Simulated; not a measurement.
**How fast does Au move in Si?**

These are results of DFT PBEsol, scalar-relativistic, plane waves, PAW, not measurements. (420 eV cutoff, 3×3×3 k-mesh, Gaussian smearing of 0.02 eV, no spin polarisation)

Host crystal, relaxed:

```
Si
1.0
     0.00000    2.71692    2.71692
     2.71692    0.00000    2.71692
     2.71692    2.71692    0.00000
Si
2
Cartesian
  4.0754 4.0754 4.0754
  2.7169 2.7169 2.7169
```

In a supercell of 16 host sites with charge +1, interstitial Au hops to an equivalent place, moving 1.91 Å. Climbing-image nudged elastic band at fixed cell; the order of the saddle wasn't checked, and the small cell leaves errors of about a tenth of an eV.

Spin-orbit coupling is left out, which matters for the bands and energies of heavy elements.

```csv
image,path (Å),E − E(0) (eV)
0,0.00,0.000
1,0.65,0.100
2,1.30,0.295
3,1.96,0.100
4,2.61,0.000
```

Problem. What are the barriers forward and back, and what attempt frequency does the shape suggest?

Solution. Forward 0.29 eV, back 0.29 eV, the ends being level. For a sinusoidal profile E_b sin²(πx/l), with the Au atom alone moving, ν = (1/l)√(E_b/2m) = 1.4×10¹² s⁻¹, within an order of magnitude of the customary 10¹³ s⁻¹; a true prefactor needs the vibrations at the minimum and at the saddle.

Problem. With ν = 10¹³ s⁻¹, give the forward jump rate along this one path, the wait 1/k for that jump, the diffusivity D ≈ l²k and the distance √(Dt) covered in an hour at 300, 600 and 1000 K, taking the host as solid throughout.

Solution. k = ν exp(−E_b/k_BT):
```
T (K) k (1/s) wait (s) D (cm²/s)  √(Dt) in 1 h (nm)
  300   1.1×10⁸   8.9×10⁻⁹   4.1×10⁻⁸            1.2×10⁵
  600  3.4×10¹⁰  3.0×10⁻¹¹   1.2×10⁻⁵            2.1×10⁶
 1000  3.3×10¹¹  3.1×10⁻¹²   1.2×10⁻⁴            6.5×10⁶
```

D = l²k holds for six equivalent jumps in three dimensions (z l²k/6) and is a scale otherwise. Long-range transport needs a connected net of such jumps, and traps slow it. D is that of an interstitial already there. An error of 0.1 eV in the barrier changes k by a factor of 48 at 300 K and 3.2 at 1000 K.

Cost: 1 run of about 6.4 core-minutes, on Arm Neoverse V2 (shared hosts).